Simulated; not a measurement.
Crystal: SiO2 (Cristobalite).

```xyz
12
Lattice="4.9820 0.0000 0.0000 0.0000 4.9820 0.0000 0.0000 0.0000 6.9630" Properties=species:S:1:pos:R:3 pbc="T T T"
Si    3.9805    1.0015    5.2222
Si    3.4925    3.4925    3.4815
Si    1.0015    3.9805    1.7408
Si    1.4895    1.4895    0.0000
O     0.5155    1.1951    5.7227
O     1.2959    3.0065    0.5004
O     4.4665    3.7869    2.2412
O     3.6861    1.9755    3.9819
O     3.0065    1.2959    6.4626
O     3.7869    4.4665    4.7218
O     1.9755    3.6861    2.9811
O     1.1951    0.5155    1.2403
```

```yaml
Program: an electronic-structure code
Task: relaxation of cell and atoms
Functional: RPBE
Dispersion: D3(BJ)
Potentials_or_basis: built-in PAW
Cutoff: "420 eV (not typed: the program's choice for these potentials)"
k_mesh: 6 × 6 × 4
Occupations: fermi-dirac, width 0.05 eV
Spin: no spin polarisation
```

At the start: volume 14.40 Å³/atom.

Task: How do energy, volume and symmetry change on relaxing?

Result: It ends after 13 steps and the volume is 12.48 Å³/atom (-13.3 %); space group P4_12_12 (No. 92, to 0.05 Å).

Step by step:
```csv
step,energy change (eV),largest force (eV/Å),volume (Å³)
1,0.0000,0.5244,172.82
2,-0.0597,0.4042,173.47
3,-0.1594,0.2232,171.96
4,-0.2197,0.2824,168.01
5,-0.3509,0.0310,156.74
6,-0.3617,0.0503,154.79
7,-0.3697,0.0080,152.96
8,-0.3700,0.0003,152.90
9,-0.3403,0.0005,152.90
10,-0.3538,0.0097,149.75
11,-0.3443,0.0097,149.75
12,-0.3442,0.0018,149.79
13,-0.3443,0.0018,149.79
```

Final structure:
```cif
data_structure
_symmetry_space_group_name_H-M 'P 1'
_symmetry_Int_Tables_number 1
_cell_length_a 4.7931
_cell_length_b 4.7931
_cell_length_c 6.5201
_cell_angle_alpha 90.000
_cell_angle_beta 90.000
_cell_angle_gamma 90.000
_cell_volume 149.79
loop_
_atom_site_label
_atom_site_type_symbol
_atom_site_fract_x
_atom_site_fract_y
_atom_site_fract_z
_atom_site_occupancy
Si1 Si 0.82332 0.17668 0.75000 1
Si2 Si 0.67668 0.67668 0.50000 1
Si3 Si 0.17668 0.82332 0.25000 1
Si4 Si 0.32332 0.32332 0.00000 1
O1 O 0.15373 0.22772 0.79520 1
O2 O 0.27228 0.65373 0.04520 1
O3 O 0.84627 0.77228 0.29520 1
O4 O 0.72772 0.34627 0.54520 1
O5 O 0.65373 0.27228 0.95480 1
O6 O 0.77228 0.84627 0.70480 1
O7 O 0.34627 0.72772 0.45480 1
O8 O 0.22772 0.15373 0.20480 1
```

Caveat: the plane-wave basis is chosen anew once the cell has moved, so the energies of steps on either side of that aren't comparable; the pressure holds a Pulay correction of +0.5 GPa for the finite cutoff; the volume moved by -13 % from the deposited cell, more than functionals usually miss; the PAW data sets come from PBE, with cores solved anew for the run's functional, which leaves a small shift of forces and pressure.

Run time: a run of the RPBE+D3(BJ) cell relaxation behind this (12 atoms in its input) took 88 s on 4 threads of Arm Neoverse V1, with a peak memory of 0.51 GiB. The command was `dft run input.yaml --threads 4 --pin off --max-ram 11264MiB --backend cpu --events-out ev --progress --plain --runs-dir out`. The host was shared, so the time is rough. The program was a development build.
